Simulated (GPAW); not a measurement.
# TiS2 (P-3m1) in GPAW: a series of runs

Runs on TiS2. Level: PBE. Tasks: single point.

Everything below comes from runs of GPAW 26.7.0. Logs are shortened: lines on timing, memory, paths and dates and some standing lists are left out, and cuts for length are marked. The log counts tension as positive stress, the text compression.

### 1 Starting point

The structure is trigonal, space group P-3m1 (No. 164). The conventional cell has a = 3.412 Å, b = 3.412 Å, c = 5.695 Å, α = 90.00°, β = 90.00°, γ = 120.00°. Ti (site symmetry -3m) has 6 S at 2.43 Å as nearest neighbours. S (site symmetry 3m) is surrounded by 3 Ti at 2.43 Å.

### 2 Single point, PBE

Input file run.py:

```python
from ase.dft.bandgap import bandgap
from ase.io import read, write
from ase.units import Bohr, GPa
from gpaw import GPAW, PW
from gpaw.elf import elf_from_dft_calculation

atoms = read('TiS2.xyz')

calc = GPAW(mode=PW(600),
            xc='PBE',
            kpts={'size': (9, 9, 5), 'gamma': True},
            occupations={'name': 'methfessel-paxton', 'order': 0, 'width': 0.017},
            nbands=24,
            convergence={'density': 1e-05, 'energy': 1e-05},
            maxiter=150,
            txt='gpaw.txt')
atoms.calc = calc
energy = atoms.get_potential_energy()
forces = atoms.get_forces()
stress = atoms.get_stress()
calc.write('gs.gpw')
write('result.traj', atoms)
print(f'Energy: {energy:.6f} eV')
print('Forces (eV/A):')
print(forces.round(4))
print('Stress (GPa):', (stress / GPa).round(3))
print('Fermi level:', round(calc.get_fermi_level(), 4), 'eV')
print(f'Gap: {bandgap(calc)[0]:.4f} eV, direct: {bandgap(calc, direct=True)[0]:.4f} eV')

# fields on the real-space grid
write('density.cube', atoms, data=calc.get_pseudo_density() * Bohr**3)
write('potential.cube', atoms, data=calc.get_electrostatic_potential())
write('elf.cube', atoms, data=elf_from_dft_calculation(calc).data)
```

Input file TiS2.xyz:

```xyz
3
Lattice="3.4120000000 0.0000000000 0.0000000000 -1.7060000000 2.9548786777 0.0000000000 0.0000000000 0.0000000000 5.6950000000" Properties=species:S:1:pos:R:3 pbc="T T T"
Ti     0.0000000000      0.0000000000      0.0000000000
S      1.7060000002      0.9849595591      4.2712500000
S     -0.0000000002      1.9699191186      1.4237500000
```

Potentials or basis: GPAW PAW data sets (gpaw-data 1.2.1), pw.

Run with:

```bash
> OMP_NUM_THREADS=1 python run.py
```

gpaw.txt:

```text
__  _  _
 | _ |_)|_||  |
 |__||  | ||/\| - 26.7.0

Input parameters:
  mode=PW(ecut=600.0),
  convergence={'density': 1e-05, 'energy': 1e-05},
  kpts=MonkhorstPack(size=(9, 9, 5), gamma=True),
  maxiter=150,
  nbands=24,
  occupations=Occupations(name='methfessel-paxton', order=0, width=0.017),
  xc=XC(name='PBE')

Diagonalizing LCAO Hamiltonian
Converting LCAO to pw mode

            S

         S

       Ti

Atoms  # Å, Bohr magnetons
|   | symbol |         x |        y |        z |    initial magnetic moments |
|---|--------|-----------|----------|----------|-----------------------------|
| 0 |     Ti |  0.000000 | 0.000000 | 0.000000 | ( 0.0000,  0.0000,  0.0000) |
| 1 |      S |  1.706000 | 0.984960 | 4.271250 | ( 0.0000,  0.0000,  0.0000) |
| 2 |      S | -0.000000 | 1.969919 | 1.423750 | ( 0.0000,  0.0000,  0.0000) |

Unit cell  # Å
| periodic |         x |        y |        z |  lengths |     angles |
|----------|-----------|----------|----------|----------|------------|
|      yes |  3.412000 | 0.000000 | 0.000000 | 3.412000 |  90.000000 |
|      yes | -1.706000 | 2.954879 | 0.000000 | 3.412000 |  90.000000 |
|      yes |  0.000000 | 0.000000 | 5.695000 | 5.695000 | 120.000000 |

Number of symmetries: 12
Symmetry operations  # r_c * U_cc + t_c -> r_c
|    | kind |            matrix            |
|----|------|------------------------------|
|  0 |  σ   |  1, 1, 0,  0,-1, 0,  0, 0, 1 |
|  1 |  S6  |  1, 1, 0, -1, 0, 0,  0, 0,-1 |
|  2 |  E   |  1, 0, 0,  0, 1, 0,  0, 0, 1 |
|  3 |  C2  |  1, 0, 0, -1,-1, 0,  0, 0,-1 |
|  4 |  C2  |  0, 1, 0,  1, 0, 0,  0, 0,-1 |
|  5 |  C3  |  0, 1, 0, -1,-1, 0,  0, 0, 1 |
|  6 |  S6  |  0,-1, 0,  1, 1, 0,  0, 0,-1 |
|  7 |  σ   |  0,-1, 0, -1, 0, 0,  0, 0, 1 |
|  8 |  σ   | -1, 0, 0,  1, 1, 0,  0, 0, 1 |
|  9 |  i   | -1, 0, 0,  0,-1, 0,  0, 0,-1 |
| 10 |  C3  | -1,-1, 0,  1, 0, 0,  0, 0, 1 |
| 11 |  C2  | -1,-1, 0,  0, 1, 0,  0, 0,-1 |

BZ-sampling:
  Number of BZ points: 405
  Number of IBZ points: 50

  Monkhorst-Pack size: [9, 9, 5]
  Monkhorst-Pack shift: [0, 0, 0]

K-points  # in reciprocal-cell coordinates
|     |                                coordinates |     weight |
|-----|--------------------------------------------|------------|
|   0 | (  0.00000000,   0.00000000,   0.00000000) | 0.00246914 |
|   1 | (  0.00000000,   0.00000000,   0.20000000) | 0.00493827 |
|   2 | (  0.00000000,   0.00000000,   0.40000000) | 0.00493827 |
|   3 | (  0.11111111,   0.00000000,  -0.40000000) | 0.01481481 |
|   4 | (  0.11111111,   0.00000000,  -0.20000000) | 0.01481481 |
|   5 | (  0.11111111,   0.00000000,   0.00000000) | 0.01481481 |
|   6 | (  0.11111111,   0.00000000,   0.20000000) | 0.01481481 |
|   7 | (  0.11111111,   0.00000000,   0.40000000) | 0.01481481 |
|   8 | (  0.22222222,  -0.11111111,   0.00000000) | 0.01481481 |
|   9 | (  0.22222222,  -0.11111111,   0.20000000) | 0.02962963 |
| ... |                                            |            |
|  49 | (  0.44444444,   0.44444444,   0.40000000) | 0.02962963 |

Plane wave coefficients: 1943
Cutoff: 600.0 eV

Spin-components: 1 (collinear spins)
Bands:           24
Projectors:      16
Spin-degeneracy: 2
Datatype:        complex128

Parallelization:
  kpt:    1
  domain: 1
  band:   1

Density:
  Valence electrons: 24.0
  Components: 1
  Grid points: [20 20 35]
  Charge: 0.0  # |e|

Potential:
  Grid points: [20 20 35]

species:
  Ti:
    name:    Titanium
    Z:       22.0
    valence: 12
    core:    10
    charge:  0.0  # [|e|]
    compensation charges:
      type: gauss
      rc: 0.38  # [Å]
      lmax: 2
    cutoffs:
      filter: 2.23  # [Å]
      core: 1.02  # [Å]
    projectors
    | kind |    occ | energy [eV] | rcut [Å] |
    |------|--------|-------------|----------|
    |   3s |  2.000 |     -62.623 |    1.270 |
    |   4s |  2.000 |      -4.466 |    1.270 |
    |   3p |  6.000 |     -38.862 |    1.058 |
    |   4p |  0.000 |      -1.466 |    1.058 |
    |   3d |  2.000 |      -4.258 |    1.058 |
    |    d |        |      22.953 |    1.058 |

    Using partial waves for Ti as LCAO basis

  S:
    name:    Sulfur
    Z:       16.0
    valence: 6
    core:    10
    charge:  0.0  # [|e|]
    compensation charges:
      type: gauss
      rc: 0.24  # [Å]
      lmax: 2
    cutoffs:
      filter: 1.77  # [Å]
      core: 1.66  # [Å]
    projectors
    | kind |    occ | energy [eV] | rcut [Å] |
    |------|--------|-------------|----------|
    |   3s |  2.000 |     -17.254 |    0.974 |
    |   3p |  4.000 |      -7.008 |    0.979 |
    |    s |        |       9.957 |    0.974 |
    |    p |        |      20.203 |    0.979 |
    |    d |        |       0.000 |    0.900 |

    Using partial waves for S as LCAO basis

Reference energy: -44939.254077  # eV

eigensolver:
  PPCG
  Converge bands: occupied
  niter=2

density mixing:
  MSR1-Mixer
  Pratt-step length: 0.05
  Maximum mixing coefficient: 0.75
  Old densities: 10
  SVD Regularization: 0.005
  Good broyden scale: 1.0
  Trust region scale: 1.0
  Backstep threshold: 4.0
  History deletion threshold: 6.0
  Fourier metric: weight=20.0, sigma=0.015

occupation numbers:
  Methfessel-Paxton:
    width: 0.0170  # eV
    order: 0

poisson solver:
  ecut: 4800.0  # eV

xc functional:
  name: PBE with 2 nearest neighbor stencil

convergence criteria:
- Maximum integral of absolute [dens]ity change: 1e-05 electrons / valence electron
- Maximum [total energy] change in last 3 cyles: 1e-05 eV / valence electron
- Maximum integral of absolute [eigenst]ate change: 4e-08 eV^2 / valence electron
maximum number of iterations: 150

SCF iterations
|iter     | |      energy | eigst |  dens |
|---------|-|-------------|-------|-------|
|iter:   1| |  -19.530511 | +0.10 |       |
|iter:   2| |  -19.262550 | -2.01 | -1.04 |
|iter:   3| |  -18.704991 | -1.52 | -1.11 |
|iter:   4| |  -18.713154 | -2.87 | -1.55 |
|iter:   5| |  -18.728084 | -3.21 | -1.78 |
|iter:   6| |  -18.718858 | -3.56 | -2.02 |
|iter:   7| |  -18.718758 | -5.04 | -2.82 |
|iter:   8| |  -18.718745c| -5.88 | -3.42 |
|iter:   9| |  -18.718748c| -7.09 | -3.75 |
|iter:  10| |  -18.718747c| -8.01c| -4.44 |
|iter:  11| |  -18.718747c| -8.54c| -5.24c|

Converged in 11 steps
Energy contributions relative to reference atoms: (reference = -44939.254077)

Energy contributions:
  Kinetic:          19.292914
  Coulomb:         -21.932108
  Zero:              0.274581
  External:          0.000000
  Xc:              -16.354049
  Entropy:          -0.000172
  Spinorbit:         0.000000
  ----------------------------
  Free energy:     -18.718833
  Extrapolated:    -18.718747

dipole moment: (-5.456464, -9.450873, -18.214867)  # |e|*Ang

Fermi level: 5.852
Eigenvalues  # (at kpt = [0.000, 0.000, 0.000])
| band index |      eig [eV] | occ [0-2] |
|------------|---------------|-----------|
|          0 |       -51.790 |     2.000 |
|        ... |               |           |
|          2 |       -27.982 |     2.000 |
|          3 |       -27.982 |     2.000 |
|          4 |        -7.897 |     2.000 |
|          5 |        -6.219 |     2.000 |
|          6 |         0.532 |     2.000 |
|          7 |         3.091 |     2.000 |
[... 8 lines left out ...]
|         16 |         9.297 |     0.000 |
|         17 |        11.909 |     0.000 |
|        ... |               |           |
|         23 |        18.261 |     0.000 |

No gap
No difference between direct/indirect transitions

Forces  # eV/Ang
|       x |        y |        z |
|---------|----------|----------|
| 0.00000 |  0.00000 |  0.00000 |  # Ti   0
| 0.00000 | -0.00000 |  0.09432 |  # S    1
| 0.00000 |  0.00000 | -0.09432 |  # S    2

Stress tensor  # eV/Ang^3
|         x |         y |         z |
|-----------|-----------|-----------|
| -0.000052 |  0.000000 |  0.000000 |
|  0.000000 | -0.000052 | -0.000000 |
|  0.000000 | -0.000000 | -0.007128 |

# Writing to gs.gpw (mode='')
```

Run time: 44 s. Hardware: 1 thread of Arm Neoverse V1, shared host; peak memory 0.2 GiB.

Results:

```
Free energy            : -18.7188 eV
Pressure               : 0.4 GPa
Largest force          : 0.094 eV/Å
Band gap on the k mesh : none (metal or under the smearing width)
```

Forces in eV/Å, atoms in the order of the input:
```
Ti   0.000  0.000  0.000
S    0.000  0.000  0.094
S    0.000  0.000 -0.094
```

Levels at points of the mesh, in eV from the Fermi level:
```csv
k point,band 8,band 9,band 10,band 11,band 12,band 13,band 14,band 15,band 16,band 17
"(0.00, 0.00, 0.00)",-2.76,-2.76,-0.02,0.07,0.07,0.50,0.50,0.91,3.44,3.44
```

### 3 Single point, PBE

Input file run.py:

```python
from ase import Atoms
from ase.dft.bandgap import bandgap
from ase.io import write
from ase.units import GPa
from gpaw import GPAW, PW

atoms = Atoms(['Ti', 'S', 'S'],
              cell=[[3.412, 0.0, 0.0],
                    [-1.706, 2.9548786777, 0.0],
                    [0.0, 0.0, 5.695]],
              scaled_positions=[[0.0, 0.0, 0.0],
                                [0.6666666667, 0.3333333333, 0.75],
                                [0.3333333333, 0.6666666667, 0.25]],
              pbc=True)

calc = GPAW(mode=PW(600),
            xc='PBE',
            kpts={'size': (9, 9, 5), 'gamma': True},
            occupations={'name': 'methfessel-paxton', 'order': 0, 'width': 0.018000000000000002},
            nbands=24,
            convergence={'density': 1e-05, 'energy': 1e-05},
            maxiter=150,
            txt='gpaw.txt')
atoms.calc = calc
energy = atoms.get_potential_energy()
forces = atoms.get_forces()
stress = atoms.get_stress()
calc.write('gs.gpw')
write('result.traj', atoms)
print(f'Energy: {energy:.6f} eV')
print('Forces (eV/A):')
print(forces.round(4))
print('Stress (GPa):', (stress / GPa).round(3))
print('Fermi level:', round(calc.get_fermi_level(), 4), 'eV')
print(f'Gap: {bandgap(calc)[0]:.4f} eV, direct: {bandgap(calc, direct=True)[0]:.4f} eV')
```

Potentials or basis: GPAW PAW data sets (gpaw-data 1.2.1), pw.

Run with:

```bash
> OMP_NUM_THREADS=1 python run.py
```

Wall time 44 s (1 thread of Arm Neoverse V1, shared host); peak memory 0.2 GiB.

It converged, with:

| Quantity | Value |
| --- | --- |
| Free energy | -18.7188 eV |
| Pressure | 0.4 GPa |
| Largest force | 0.095 eV/Å |
| Band gap on the k mesh | none (metal or under the smearing width) |

Forces in eV/Å, atoms in the order of the input:
```
Ti   0.000  0.000  0.000
S    0.000  0.000  0.095
S    0.000  0.000 -0.095
```

Stress tensor (GPa, compression positive):
```
0.01 0.00 0.00
0.00 0.01 0.00
0.00 0.00 1.14
```

Levels at points of the mesh, in eV from the Fermi level:
| k point | band 8 | band 9 | band 10 | band 11 | band 12 | band 13 | band 14 | band 15 | band 16 | band 17 |
| --- | --- | --- | --- | --- | --- | --- | --- | --- | --- | --- |
| (0.00, 0.00, 0.00) | -2.76 | -2.76 | -0.02 | 0.07 | 0.07 | 0.50 | 0.50 | 0.91 | 3.44 | 3.44 |

### 4 Single point, PBE

Input file run.py:

```python
from ase.dft.bandgap import bandgap
from ase.io import read, write
from ase.units import GPa
from gpaw import GPAW, PW

atoms = read('POSCAR')

calc = GPAW(mode=PW(600),
            xc='PBE',
            kpts={'size': (9, 9, 5), 'gamma': True},
            occupations={'name': 'methfessel-paxton', 'order': 0, 'width': 0.019000000000000003},
            nbands=24,
            convergence={'density': 1e-05, 'energy': 1e-05},
            maxiter=150,
            txt='gpaw.txt')
atoms.calc = calc
energy = atoms.get_potential_energy()
forces = atoms.get_forces()
stress = atoms.get_stress()
calc.write('gs.gpw')
write('result.traj', atoms)
print(f'Energy: {energy:.6f} eV')
print('Forces (eV/A):')
print(forces.round(4))
print('Stress (GPa):', (stress / GPa).round(3))
print('Fermi level:', round(calc.get_fermi_level(), 4), 'eV')
print(f'Gap: {bandgap(calc)[0]:.4f} eV, direct: {bandgap(calc, direct=True)[0]:.4f} eV')
```

Input file POSCAR:

```
TiS2
1.0
    3.4120000000      0.0000000000      0.0000000000
   -1.7060000000      2.9548786777      0.0000000000
    0.0000000000      0.0000000000      5.6950000000
Ti S
1 2
Direct
    0.0000000000      0.0000000000      0.0000000000
    0.6666666667      0.3333333333      0.7500000000
    0.3333333333      0.6666666667      0.2500000000
```

Run with:

```bash
> OMP_NUM_THREADS=1 python run.py
```

Run time: 44 s. Hardware: 1 thread of Arm Neoverse V1, shared host; peak memory 0.2 GiB.

The run converged. Its results:

```yaml
Free_energy: -18.7189 eV
Pressure: 0.4 GPa
Largest_force: 0.095 eV/Å
Band_gap_on_the_k_mesh: none (metal or under the smearing width)
```

Forces in eV/Å, atoms in the order of the input:
```
Ti   0.000  0.000  0.000
S    0.000  0.000  0.095
S    0.000  0.000 -0.095
```

Stress tensor (GPa, compression positive):
```
0.01 0.00 0.00
0.00 0.01 0.00
0.00 0.00 1.14
```

Levels at points of the mesh, in eV from the Fermi level:
```
           k point  band 10  band 11  band 12  band 13  band 14  band 15
(0.00, 0.00, 0.00)    -0.02     0.07     0.07     0.50     0.50     0.91
```

### 5 Overview

| smearing | gap on the mesh (eV) | pressure (GPa) | largest force (eV/Å) |
| --- | --- | --- | --- |
| gaussian 0.017 eV | none | 0.4 | 0.09 |
| gaussian 0.018 eV | none | 0.4 | 0.09 |
| gaussian 0.019 eV | none | 0.4 | 0.09 |

Alike in all rows: task single point; level PBE; potentials or basis GPAW PAW data sets (gpaw-data 1.2.1), pw; no spin polarisation; cell as given; k mesh 9 × 9 × 5; cutoff (eV) 600.

Every run on the cell as given and a fine mesh finds a metal.

Absolute energies hang on the potentials; compare differences alone.
